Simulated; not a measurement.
AlN: energy above lowest point and pressure against volume scale

All results are calculated. Free energy against uniform scaling of the volume at fixed shape and fractions; periodic cell, basis, potentials, k mesh and filling as listed.

The cell before it is scaled or strained (space group P6_3/mmc, No. 194):
```
cell vectors (Å)
   3.3121     0.0000     0.0000
  -1.6561     2.8684     0.0000
   0.0000     0.0000     4.1876
atoms (fractions of the cell vectors)
Al  0.33333  0.66667  0.75000
Al  0.66667  0.33333  0.25000
N   0.33333  0.66667  0.25000
N   0.66667  0.33333  0.75000
```

Settings of every row: functional r2SCAN; dispersion none; potentials PAW; wave cutoff 500 eV; density cutoff 2000 eV; k mesh 6x6x4; k shift 0x0x0; occupations fixed; smearing width 0 eV; spin none.

Limits: the cell comes from a prototype or a list of computed structures and needn't be the stable phase.

```
row  volume scale  V (Å³/atom)  energy above lowest point (meV/atom)  pressure (GPa)
  1          0.88        8.752                                  77.9           28.94
  2          0.92         9.15                                  23.6           15.28
  3          0.96        9.548                                     0             4.1
  4             1        9.946                                   1.6           -5.06
  5          1.04       10.344                                     ?               ?
  6          1.08       10.742                                  62.9          -18.72
  7          1.12        11.14                                 115.8          -23.75
```

Question: what energy above lowest point and pressure should row 5 give?

Worked fit of energy above lowest point. Take u = (V_r/V)^(2/3) − 1 with V_r = 9.747 Å³ an atom, which is twice the finite (Eulerian) strain; such expansions in the strain, on which the Birch-Murnaghan equation of state is built, carry the rest volume and the bulk modulus. The shown rows have u = 0.07442, 0.04304, 0.01385, -0.01338, -0.06275, -0.0852. Least squares give energy above lowest point = −2.03 − 65.4 × u + 15383 × u² − 966 × u³ meV/atom; a parabola predicts inner rows, each left out in turn, worse (root mean square 0.15 against 0.033 meV/atom). All shown rows lie on it to the printed digit. Its lowest point lies at u = 0.0021, or V = 9.716 Å³ an atom, and the curvature there gives the bulk modulus at fixed shape and fractions, B = (4/9)(1 + u)² E″(u)/V = 226 GPa. Letting shape and atoms relax would as a rule lower it, by much in layered, chain or molecular crystals. The withheld row has u = -0.03886, so the fit gives −2.03 − 65.4 × (-0.03886) + 15383 × (-0.03886)² − 966 × (-0.03886)³ = 23.8 meV/atom.

The calculation gave 23.8 meV/atom. The fit meets it to the printed digit.

Worked fit of pressure. Take u = (V_r/V)^(2/3) − 1 with V_r = 9.747 Å³ an atom, which is twice the finite (Eulerian) strain; such expansions in the strain, on which the Birch-Murnaghan equation of state is built, carry the rest volume and the bulk modulus. The shown rows have u = 0.07442, 0.04304, 0.01385, -0.01338, -0.06275, -0.0852. Least squares give pressure = −0.708 + 335.91 × u + 806.4 × u² + 446 × u³ GPa; a parabola predicts inner rows, each left out in turn, worse (root mean square 0.067 against 0.0021 GPa). All shown rows lie on it to the printed digit. The pressure vanishes at u = 0.0021, or V = 9.716 Å³ an atom, and there the bulk modulus at fixed shape and fractions is B = −V dP/dV = (2/3)(1 + u) dP/du = 227 GPa. Letting shape and atoms relax would as a rule lower it, by much in layered, chain or molecular crystals. The withheld row has u = -0.03886, so the fit gives −0.708 + 335.91 × (-0.03886) + 806.4 × (-0.03886)² + 446 × (-0.03886)³ = -12.57 GPa.

The calculation gave -12.57 GPa. The fit meets it to the printed digit.

Cost: 7 timed runs behind this (inputs of 4 atoms) took 1.9 to 2.3 s of wall time each (median 2.1 s), on one thread of Arm Neoverse V1. The hosts were shared, and the program was a development build.
